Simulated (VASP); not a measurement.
## YSb under changes of volume

One of the cells (30.240 Å³/atom); the others are scaled copies at fixed shape and fractional positions:

```
Sb Y
1.0
     0.00000    3.11550    3.11550
     3.11550    0.00000    3.11550
     3.11550    3.11550    0.00000
Sb Y
1 1
Direct
  0.00000 0.00000 0.00000
  0.50000 0.50000 0.50000
```

- Program: VASP 6.6.1
- Functional: PBEsol
- Potentials or basis: VASP PAW PBE potentials, release 64 (Sb, Y_sv)
- Cutoff: 520 eV
- k mesh: 8 × 8 × 8
- Occupations: fermi-dirac, width 0.05 eV
- Spin: no spin polarisation

| volume (Å³/atom) | energy over the lowest point (meV/atom) | pressure (GPa) |
| --- | --- | --- |
| 27.868 | ? | ? |
| 28.461 | 0.00 | 0.5 |
| 29.054 | 0.72 | -0.9 |
| 30.240 | 15.76 | -3.1 |
| 30.833 | 29.21 | -4.1 |
| 31.426 | 46.09 | -5.0 |

What does the run at 27.868 Å³/atom give?

Energy over the lowest point 4.45 meV/atom; pressure 1.9 GPa.

Worked out: A Birch-Murnaghan fit of order 3 (a polynomial in V^(-2/3)) to the other rows has its minimum at 28.67 Å³/atom with B0 = V·E''(V) = 65 GPa and B' = 4.0. It gives 4.49 meV/atom at 27.868 Å³/atom, against the run's 4.45, and -dE/dV = 2.0 GPa, against 1.9.

Energies are extrapolated to zero smearing.

Caveats: the PAW data sets were made with another functional, which shifts forces and pressure a little.

Run times: 6 timed runs behind this (PBEsol equation of state; inputs of 2 atoms) took 12 to 19 s of wall time each (median 14 s), on one MPI rank of Intel Xeon Platinum 8559C (Emerald Rapids). Launch command: `mpirun -np 1 vasp_std > vasp.out`. The hosts were shared, so the times are rough.
